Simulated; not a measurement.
Relaxation of Ta₃Mo

Method: DFT PBEsol, scalar-relativistic, plane waves, PAW. (420 eV cutoff, 12×12×12 k-mesh, Gaussian smearing of 0.10 eV, no spin polarisation)

What was changed: 3 of 4 Mo sites taken by Ta, cell and atoms relaxed.

Spin–orbit coupling is left out, which can shift energies with elements as heavy as these.

Command:

```bash
dft run input.yaml --threads 1 --pin off --max-ram 2560MiB --backend cpu --events-out ev --progress --plain --runs-dir out
```

Input:

```yaml
crystal:
  lattice:
    - [0.0, -3.2428440665, 3.2428440665]
    - [3.2428440665, -3.2428440665, 0.0]
    - [3.2428440665, 0.0, 3.2428440665]
  atoms:
    - { symbol: Ta, position: [0.0, 0.0, 0.0] }
    - { symbol: Ta, position: [0.25, 0.25, 0.25] }
    - { symbol: Mo, position: [0.5, 0.5, 0.5] }
    - { symbol: Ta, position: [0.75, 0.75, 0.75] }
basis:
  ecutwfc: 420
kpoints:
  mp_grid: { grid: [12, 12, 12] }
hamiltonian:
  xc: pbesol
scf:
  occupations: { method: gaussian, width: 0.1 }
output:
  forces: true
  stress: true
  eigenvalues: true
relax:
  adjacent_minimum: "off"
  f_tol: 0.015
  max_steps: 60
  cell: { stress_tol: 0.15 }
```

F is the free energy. Steps run on the plane waves of an earlier cell, but the last one, and at times one on the way, on a freshly chosen basis, so a repeated geometry can differ a little in energy.

At step 2 the energy rises: a step can overshoot before the optimiser corrects it.

Steps:

```json
{"step": "1", "F − F(1) (eV)": "0.0000", "largest force component (eV/Å)": "0.000", "V (Å³/atom)": "17.051", "P (GPa)": "-1.23"}
{"step": "2", "F − F(1) (eV)": "0.0117", "largest force component (eV/Å)": "0.000", "V (Å³/atom)": "16.672", "P (GPa)": "3.91"}
{"step": "3", "F − F(1) (eV)": "-0.0016", "largest force component (eV/Å)": "0.000", "V (Å³/atom)": "16.958", "P (GPa)": "-0.03"}
{"step": "4", "F − F(1) (eV)": "-0.0015", "largest force component (eV/Å)": "0.000", "V (Å³/atom)": "16.958", "P (GPa)": "-0.03"}
```

Relaxed structure:

```cif
data_structure
_symmetry_space_group_name_H-M 'P 1'
_symmetry_Int_Tables_number 1
_cell_length_a 4.5778
_cell_length_b 4.5778
_cell_length_c 4.5778
_cell_angle_alpha 60.000
_cell_angle_beta 60.000
_cell_angle_gamma 60.000
_cell_volume 67.83
loop_
_atom_site_label
_atom_site_type_symbol
_atom_site_fract_x
_atom_site_fract_y
_atom_site_fract_z
_atom_site_occupancy
Ta1 Ta 0.00000 0.00000 0.00000 1
Ta2 Ta 0.25000 0.25000 0.25000 1
Mo1 Mo 0.50000 0.50000 0.50000 1
Ta3 Ta 0.75000 0.75000 0.75000 1
```

It takes space group Fm-3m (No. 225, cubic). The conventional cell has a = 6.474 Å, b = 6.474 Å, c = 6.474 Å, α = 90.00°, β = 90.00°, γ = 90.00°. Ta (site symmetry m-3m) is surrounded by 8 Ta at 2.80 Å. Ta (site symmetry -43m) has 4 Ta at 2.80 Å and 4 Mo at 2.80 Å as nearest neighbours. Mo (site symmetry m-3m) is surrounded by 8 Ta at 2.80 Å.

The run converged. It took 67 s on 1 thread of Intel(R) Xeon(R) Processor @ 2.50GHz (Skylake/Cascade Lake), with other jobs on the host, peak memory 0.46 GiB.